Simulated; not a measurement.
What DFT gives for ScFe2

```yaml
crystal:
  lattice:
    - [0.00000, 3.49327, 3.49327]
    - [3.49327, 0.00000, 3.49327]
    - [3.49327, 3.49327, 0.00000]
  atoms:
    - { symbol: Sc, position: [0.00000, 0.00000, 0.00000] }
    - { symbol: Sc, position: [0.25000, 0.25000, 0.25000] }
    - { symbol: Fe, position: [0.62500, 0.62500, 0.62500] }
    - { symbol: Fe, position: [0.12500, 0.62500, 0.62500] }
    - { symbol: Fe, position: [0.62500, 0.62500, 0.12500] }
    - { symbol: Fe, position: [0.62500, 0.12500, 0.62500] }
```

Level: PBE, no spin polarisation; 420 eV; 8×8×8 Γ-centred mesh; fermi-dirac occupations (width 0.1 eV); the program, fixed geometry.

(1) What do density and ELF say about some of the short contacts?

(2) Which element gives electrons and which takes them?

(3) What happens at the Fermi level?

(4) What is the formation energy?

(5) Is the cell too large or too small?

Origin: a database entry at a rescaled volume. Caveats: no spin polarisation, so a magnetic state may lie lower.

## Answers

(1) Fe–Fe at 2.47 Å: least valence density 0.36 e/Å³ and ELF 0.29 there. Sc–Fe at 2.90 Å: least valence density 0.19 e/Å³ and ELF 0.21 there. Sc–Sc at 3.03 Å: least valence density 0.11 e/Å³ and ELF 0.08 there. These are pseudo-fields; inside the PAW spheres they differ from the all-electron ones.

(2) Bader charges in e: Sc +1.39, Fe -0.70. In the mean Sc gives up most and Fe takes most.

(3) It is a metal, with about 13 states/eV a cell as the mean within 0.25 eV of the Fermi level, mostly Fe d (91 %).

(4) -0.12 eV an atom against the elements' usual phases (free molecules for gases, crystals otherwise, with no correction for O₂ or N₂), so it is bound against them; other compounds may still compete. Relaxing would lower it.

(5) The pressure is -8.0 GPa (compression positive), so with the atoms held at these fractions the cell would first shrink.

The run behind this (6 atoms in its input) took 39 s (wall time) on one thread (processor not recorded). The program was a development build.
